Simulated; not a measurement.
## SnCl2: Cl-35 NMR of the central transition

Cell: an entry of the Crystallography Open Database (COD) whose atoms were relaxed with PBE, the cell held.

Space group Pnma (No. 62); a = 7.7930, b = 4.4300, c = 9.2070 Å.

| site | Wyckoff | site symmetry | x | y | z |
| --- | --- | --- | --- | --- | --- |
| Sn | 4c | .m. | 0.2309 | 0.2500 | 0.9275 |
| Cl5 | 4c | .m. | 0.0172 | 0.2500 | 0.1534 |
| Cl9 | 4c | .m. | 0.6435 | 0.2500 | 0.9211 |

One atom of each set is listed.

The numbers come from a DFT calculation (PBE, plane waves and PAW, scalar-relativistic, 420 eV cutoff, Γ-centred 4×6×3 k-points, Fermi–Dirac smearing 0.01 eV).

Cl-35 has I = 3/2 and Q = -81.12 mb (Pyykkö 2018); at 28.2 T its Larmor frequency is ν₀ = 117.8 MHz. Only the quadrupole interaction is simulated: positions count from each site's isotropic chemical shift, and shift anisotropy, dipolar and J coupling are left out.

(1) Simulate the second-order pattern (static powder, Gaussian broadening 10 kHz) of site Cl9 (4 Sn at 2.79–3.28 Å).

## Answers

(1) The calculation gives C_Q = 12.5 MHz and η = 0.56, so ν_Q = 6.23 MHz and the centre of gravity lies at -309 ppm (-36.4 kHz).

```
offset (kHz)  height
      -187.2       0
      -177.8       4
      -168.5      26
      -159.1      38
      -149.8      40
      -140.4      41
      -131.0      43
      -121.7      45
      -112.3      48
      -103.0      50
       -93.6      53
       -84.2      57
       -74.9      63
       -65.5      70
       -56.2      85
       -46.8      98
       -37.5      83
       -28.1      74
       -18.7      71
        -9.4      70
         0.0      70
         9.3      64
        18.7      64
        28.0      81
        37.4     100
        46.8      60
        56.1      43
        65.5      39
        74.8      36
        84.2      24
        93.5       3
       102.9       0
```

Without spin–orbit coupling (the program notes it for Sn) the gradients can shift by some per cent, and by up to a factor of two, as the program warns.

Cost: the run behind this (12 atoms in its input) took 90 s of wall time on one thread of Arm Neoverse V2, with a peak memory of 0.76 GiB. The command was `dft run input.yaml --threads 1 --pin off --max-ram 3072MiB --backend cpu --events-out ev --progress --plain --runs-dir out`. The host was shared, so the time is rough. The program was a development build.
